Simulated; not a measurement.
**How much do the gradients of BaBAsO₅ depend on the method?**

Cell: a computed structure from the Materials Project (it need not be an observed phase), atoms as given.

Space group P3_121 (No. 152); a = 7.4401, c = 7.2015 Å, γ = 120.00°.

```csv
site,Wyckoff,site symmetry,x,y,z
Ba,3b,.2.,0.3897,0.3897,0.5000
B,3b,.2.,0.9045,0.9045,0.5000
As,3a,.2.,0.6065,0.0000,0.3333
O10,3a,.2.,0.9739,0.9739,0.0000
O13,6c,1,0.5673,0.1510,0.4828
O16,6c,1,0.1441,0.8227,0.8124
```

One atom of each set is listed.

First run. The numbers come from a DFT calculation (PBE, plane waves and PAW, scalar-relativistic, 420 eV cutoff, Γ-centred 3×3×3 k-points, Fermi–Dirac smearing 0.02 eV).

```tsv
site	V_zz (10²¹ V/m²)	η
Ba	-9.71	0.40
B	-0.75	0.80
As	11.08	0.94
O10	11.01	0.33
O13	14.22	0.12
O16	12.30	0.64
```

Second run. The same atoms and settings, except that the functional is r2SCAN and the cutoff is 500 eV.

Q: What does the second run give?

A: 

```csv
site,V_zz,η,change of V_zz
Ba,-10.31,0.41,-0.60
B,-0.78,0.82,-0.03
As,11.72,0.95,+0.64
O10,11.07,0.36,+0.06
O13,14.51,0.14,+0.29
O16,12.55,0.65,+0.25
```

The largest change of V_zz is on As, from 11.08 to 11.72. In per cent, |V_zz| changes by +6 on Ba, +4 on B, +6 on As, +1 to +2 on O (all sites that start above 0.5).

Without spin–orbit coupling (the program notes it for Ba) the gradients can shift by some per cent, and by up to a factor of two, as the program warns.
For the first run: The largest force is 0.3 eV/Å, so the atoms aren't at the calculated equilibrium and relaxing them would move these values.
For the second run: At this cell the r2SCAN pressure is -6 GPa, so with r2SCAN the cell would shrink if it were relaxed. The entry's cell may itself be off. The largest force is 1.0 eV/Å, so the atoms aren't at the calculated equilibrium and relaxing them would move these values.

Run times: of two timed runs behind this (inputs of 24 atoms), the shorter took 26 s of wall time and the longer 59 s, on one thread of Intel Xeon 6975P-C (Granite Rapids). Launch command: `dft run input.yaml --threads 1 --pin off --max-ram 2560MiB --backend cpu --events-out ev --progress --plain --runs-dir out`. The hosts were shared with other jobs. The program was a development build.
